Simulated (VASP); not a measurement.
# HfS (P-6m2) in VASP: density of states with SCAN+rVV10+U

Aim: the density of states of HfS with SCAN+rVV10+U.

All numbers are computed with VASP 6.6.1; they aren't measurements. Logs are shortened: lines on timing, memory, paths and dates and some standing lists are left out, and cuts for length are marked.

**1. Starting point**

The structure is hexagonal, space group P-6m2 (No. 187). Conventional cell: a = 3.385 Å, b = 3.385 Å, c = 3.429 Å, α = 90.00°, β = 90.00°, γ = 120.00°. Around Hf (site symmetry -6m2) lie 6 S at 2.60 Å. Around S (site symmetry -6m2) lie 6 Hf at 2.60 Å.

The cell comes from a database or a generator and needn't be the stable form of this composition.

**2. Density of states, SCAN+rVV10+U**

Input file run.py:

```python
from ase.calculators.vasp import Vasp
from ase.dft.dos import DOS
from ase.io import read

atoms = read('HfS.cif', primitive_cell=True, subtrans_included=False)
calc = Vasp(
    directory='calc',
    xc='scan+rvv10',
    pp='PBE',
    setups={'base': 'minimal', 'Hf': '_pv', 'S': '_h'},
    prec='Low',
    encut=900,
    ediff=1e-06,
    ismear=-1,
    sigma=0.02,
    lreal=False,
    lasph=True,
    nelm=100,
    algo='Normal',
    isif=2,
    lwave=False,
    lcharg=False,
    lmaxmix=4,
    ldautype=2,
    ldauprint=1,
    lmixtau=True,
    lorbit=11,
    ldau_luj={'Hf': {'L': 2, 'U': 4.5, 'J': 0}},
    kpts=[9, 9, 8],
    gamma=True,
    nelect=17.0,
    nbands=12,
)
atoms.calc = calc

print('energy (eV):', atoms.get_potential_energy())
print('free energy (eV):', atoms.get_potential_energy(force_consistent=True))
print('forces (eV/A):')
print(atoms.get_forces())
print('stress (eV/A^3, Voigt):', atoms.get_stress())
print('Fermi level (eV):', calc.get_fermi_level())
dos = DOS(calc, width=0.1, window=(-10, 10), npts=301)
print('E - E_F (eV), DOS (1/eV)')
for e, g in zip(dos.get_energies(), dos.get_dos()):
    print(f'{e:8.3f} {g:10.4f}')
```

Input file HfS.cif:

```cif
data_HfS
_cell_length_a 3.38519600
_cell_length_b 3.38519600
_cell_length_c 3.42923596
_cell_angle_alpha 90.00000000
_cell_angle_beta 90.00000000
_cell_angle_gamma 120.00000000
_space_group_name_H-M_alt 'P-6m2'
_space_group_name_Hall 'P -6 2'
_space_group_IT_number 187
loop_
_space_group_symop_operation_xyz
'x,y,z'
'-x+y,-x,-z'
'-y,x-y,z'
'x,y,-z'
'-x+y,-x,z'
'-y,x-y,-z'
'-y,-x,-z'
'x,x-y,z'
'-x+y,y,-z'
'-y,-x,z'
'x,x-y,-z'
'-x+y,y,z'
loop_
_atom_site_label
_atom_site_type_symbol
_atom_site_symmetry_multiplicity
_atom_site_Wyckoff_symbol
_atom_site_fract_x
_atom_site_fract_y
_atom_site_fract_z
_atom_site_occupancy
Hf1 Hf 1 a 0.0000000000 0.0000000000 0.0000000000 1
S1 S 1 f 0.6666666667 0.3333333333 0.5000000000 1
```

Potentials or basis: VASP PAW PBE potentials, release 64 (Hf_pv, S_h).

Run with:

```sh
$ python run.py
```

The program printed:

```text
<dir> UserWarning: vdW has been enabled, however no location for the vdw_kernel.bindat file has been specified. Set ASE_VASP_VDW environment variable to copy the vdW kernel.
  warnings.warn(
energy (eV): -62.56750014
free energy (eV): -62.56896138
forces (eV/A):
[[-0. -0.  0.]
 [ 0.  0.  0.]]
stress (eV/A^3, Voigt): [-0.34037567 -0.34037567 -0.39132071  0.         -0.         -0.        ]
Fermi level (eV): 10.14323098
E - E_F (eV), DOS (1/eV)
 -10.000     1.3963
  -9.933     0.8556
  -9.867     0.4452
  -9.800     0.5247
  -9.733     1.0856
  -9.667     1.7546
  -9.600     1.9317
  -9.533     1.4872
  -9.467     1.0824
  -9.400     1.1880
  -9.333     1.4229
  -9.267     1.4071
  -9.200     1.2693
  -9.133     1.3308
  -9.067     1.6613
  -9.000     1.6208
  -8.933     1.0960
  -8.867     0.8272
  -8.800     0.7670
  -8.733     0.8021
  -8.667     1.0259
  -8.600     1.0597
  -8.533     0.8057
  -8.467     0.6682
  -8.400     0.8916
  -8.333     1.0722
  -8.267     1.0365
  -8.200     1.1482
  -8.133     1.6280
  -8.067     1.9095
  -8.000     1.6966
  -7.933     1.4510
  -7.867     1.1629
  -7.800     0.9252
  -7.733     0.8703
  -7.667     0.6641
  -7.600     0.4333
  -7.533     0.6542
  -7.467     1.4740
  -7.400     2.7998
  -7.333     3.5191
  -7.267     2.8285
  -7.200     1.7957
  -7.133     1.3169
  -7.067     1.5063
  -7.000     1.7464
  -6.933     1.8095
  -6.867     2.0095
  -6.800     2.1566
  -6.733     1.7699
  -6.667     1.2259
  -6.600     0.9318
  -6.533     1.1444
  -6.467     1.3188
  -6.400     1.1185
  -6.333     1.1937
  -6.267     1.6012
  -6.200     1.7325
  -6.133     1.5132
  -6.067     1.2144
  -6.000     0.8639
  -5.933     0.6422
  -5.867     0.4306
  -5.800     0.1914
  -5.733     0.1064
  -5.667     0.0958
  -5.600     0.0547
  -5.533     0.0156
  -5.467     0.0021
  -5.400     0.0001
  -5.333     0.0000
  -5.267     0.0000
  -5.200     0.0000
  -5.133     0.0000
  -5.067     0.0001
  -5.000     0.0011
  -4.933     0.0063
  -4.867     0.0155
  -4.800     0.0162
  -4.733     0.0135
  -4.667     0.0413
  -4.600     0.0949
  -4.533     0.0920
  -4.467     0.0367
  -4.400     0.0065
  -4.333     0.0081
  -4.267     0.0520
  -4.200     0.1575
  -4.133     0.2328
  -4.067     0.2117
  -4.000     0.1706
  -3.933     0.1714
  -3.867     0.2201
  -3.800     0.2452
  -3.733     0.1756
  -3.667     0.1859
  -3.600     0.4280
  -3.533     0.7155
  -3.467     0.8423
  -3.400     0.8426
  -3.333     0.8519
  -3.267     1.2489
  -3.200     2.0983
  -3.133     2.4201
  -3.067     1.9823
  -3.000     1.6178
  -2.933     1.5299
  -2.867     1.4848
  -2.800     1.3370
  -2.733     1.0525
  -2.667     0.9320
  -2.600     1.1458
  -2.533     1.2276
  -2.467     1.0844
  -2.400     0.7203
  -2.333     0.4265
  -2.267     0.5854
  -2.200     0.7606
  -2.133     0.5716
  -2.067     0.3560
  -2.000     0.2755
  -1.933     0.3334
  -1.867     0.3914
  -1.800     0.2536
  -1.733     0.0831
  -1.667     0.0135
  -1.600     0.0010
  -1.533     0.0000
  -1.467     0.0001
  -1.400     0.0026
  -1.333     0.0197
  -1.267     0.0669
  -1.200     0.1039
  -1.133     0.0894
  -1.067     0.1131
  -1.000     0.2801
  -0.933     0.4917
  -0.867     0.5438
  -0.800     0.5880
  -0.733     0.6622
  -0.667     0.5881
  -0.600     0.6715
  -0.533     1.0270
  -0.467     1.2981
  -0.400     1.3741
  -0.333     1.3000
  -0.267     1.0243
  -0.200     0.9350
  -0.133     1.3069
  -0.067     1.7805
   0.000     1.9463
   0.067     1.7398
   0.133     1.6023
   0.200     1.6358
   0.267     1.6559
   0.333     1.6432
   0.400     1.3053
   0.467     1.1357
   0.533     1.1939
   0.600     1.2613
   0.667     1.8816
   0.733     2.5948
   0.800     2.4156
   0.867     1.8071
   0.933     1.5748
   1.000     1.6319
   1.067     1.7601
   1.133     1.9909
   1.200     1.8406
   1.267     1.6719
   1.333     1.6658
   1.400     1.3736
   1.467     1.1343
   1.533     1.2251
   1.600     1.1649
   1.667     0.7964
   1.733     0.7489
   1.800     1.3344
   1.867     2.1370
   1.933     2.9371
   2.000     3.1210
   2.067     2.6436
   2.133     2.4924
   2.200     2.5126
   2.267     1.9280
   2.333     1.2718
   2.400     1.3674
   2.467     1.6940
   2.533     1.7584
   2.600     1.6112
   2.667     1.2213
   2.733     0.9459
   2.800     0.9878
   2.867     1.1985
   2.933     1.3118
   3.000     1.4045
   3.067     1.7172
   3.133     2.0474
   3.200     2.5716
   3.267     2.6378
   3.333     1.6955
   3.400     0.7845
   3.467     0.6596
   3.533     1.0514
   3.600     1.4819
   3.667     1.7772
   3.733     1.8428
   3.800     1.5942
   3.867     1.5759
   3.933     1.4441
   4.000     1.0605
   4.067     1.1221
   4.133     1.1843
   4.200     0.8675
   4.267     0.6430
   4.333     0.5773
   4.400     0.3302
   4.467     0.0860
   4.533     0.0095
   4.600     0.0006
   4.667     0.0031
   4.733     0.0238
   4.800     0.0967
   4.867     0.2058
   4.933     0.2088
   5.000     0.1013
   5.067     0.0565
   5.133     0.0704
   5.200     0.0500
   5.267     0.0148
   5.333     0.0018
   5.400     0.0001
   5.467     0.0000
   5.533     0.0000
   5.600     0.0000
   5.667     0.0000
   5.733     0.0000
   5.800     0.0004
   5.867     0.0042
   5.933     0.0188
   6.000     0.0343
   6.067     0.0258
   6.133     0.0079
   6.200     0.0010
   6.267     0.0001
   6.333     0.0000
   6.400     0.0000
   6.467     0.0000
   6.533     0.0000
   6.600     0.0000
   6.667     0.0000
   6.733     0.0000
   6.800     0.0000
   6.867     0.0000
   6.933     0.0000
   7.000     0.0000
   7.067     0.0000
   7.133     0.0000
   7.200     0.0000
   7.267     0.0000
   7.333     0.0000
   7.400     0.0000
   7.467     0.0000
   7.533     0.0000
   7.600     0.0000
   7.667     0.0000
   7.733     0.0000
   7.800     0.0000
   7.867     0.0000
   7.933     0.0000
   8.000     0.0000
   8.067     0.0000
   8.133     0.0000
   8.200     0.0000
   8.267     0.0000
   8.333     0.0000
   8.400     0.0000
   8.467     0.0000
   8.533     0.0000
   8.600     0.0000
   8.667     0.0000
   8.733     0.0000
   8.800     0.0000
   8.867     0.0000
   8.933     0.0000
   9.000     0.0000
   9.067     0.0000
   9.133     0.0000
   9.200     0.0000
   9.267     0.0000
   9.333     0.0000
   9.400     0.0000
   9.467     0.0000
   9.533     0.0000
   9.600     0.0000
   9.667     0.0000
   9.733     0.0000
   9.800     0.0000
   9.867     0.0000
   9.933     0.0000
  10.000     0.0000
```

OUTCAR:

```text
ENCUT = 900.000000
   NELECT = 17.000000
   BPARAM = 15.700000
   EDIFF = 1.00e-06
   METAGGA = SCAN
   PREC = Low
   ISIF = 2
   ISMEAR = -1
   LORBIT = 11
   NELM = 100
[... 634 lines left out ...]
    total drift:                                0.000223     -0.000130      0.000000

  FREE ENERGIE OF THE ION-ELECTRON SYSTEM (eV)
  ---------------------------------------------------
  free  energy   TOTEN  =       -62.5689613830 eV

  energy  without entropy=      -62.5660388921  energy(sigma->0) =      -62.56750014

 total charge

# of ion       s       p       d       tot
------------------------------------------
    1        0.272   6.505   1.975   8.753
    2        0.796   1.378   0.000   2.174
--------------------------------------------------
tot          1.069   7.883   1.975  10.927
```

INCAR:

```text
ENCUT = 900.000000
NELECT = 17.000000
SIGMA = 0.020000
BPARAM = 15.700000
CPARAM = 0.009300
EDIFF = 1.00e-06
ALGO = Normal
METAGGA = SCAN
PREC = Low
ISIF = 2
ISMEAR = -1
LDAUPRINT = 1
LDAUTYPE = 2
LMAXMIX = 4
LORBIT = 11
NBANDS = 12
NELM = 100
LASPH = .TRUE.
LCHARG = .FALSE.
LUSE_VDW = .TRUE.
LWAVE = .FALSE.
LMIXTAU = .TRUE.
LREAL = .FALSE.
LDAU = .TRUE.
LDAUL = 2 -1
LDAUU = 4.500 0.000
LDAUJ = 0.000 0.000
```

Wall time 2 min (1 thread of Intel Xeon Platinum 8375C at 2.90GHz (Ice Lake), shared host); peak memory 0.2 GiB.

These settings aren't checked as converged (typed here: PREC = Low; NELECT = 17.000000; NBANDS = 12): the numbers below hold their error.

What came out:

```yaml
Free_energy: -62.5690 eV
Band_gap_on_the_k_mesh: none (metal or under the smearing width)
Valence_electrons_inside_the_program's_atomic_spheres: Hf 8.75; S 2.17
```

Caveat: the cell is charged against a uniform background, so pressure and absolute levels hang on convention; the PAW data sets were made with another functional, which shifts forces and pressure a little; U without spin polarisation on a metal has little footing.
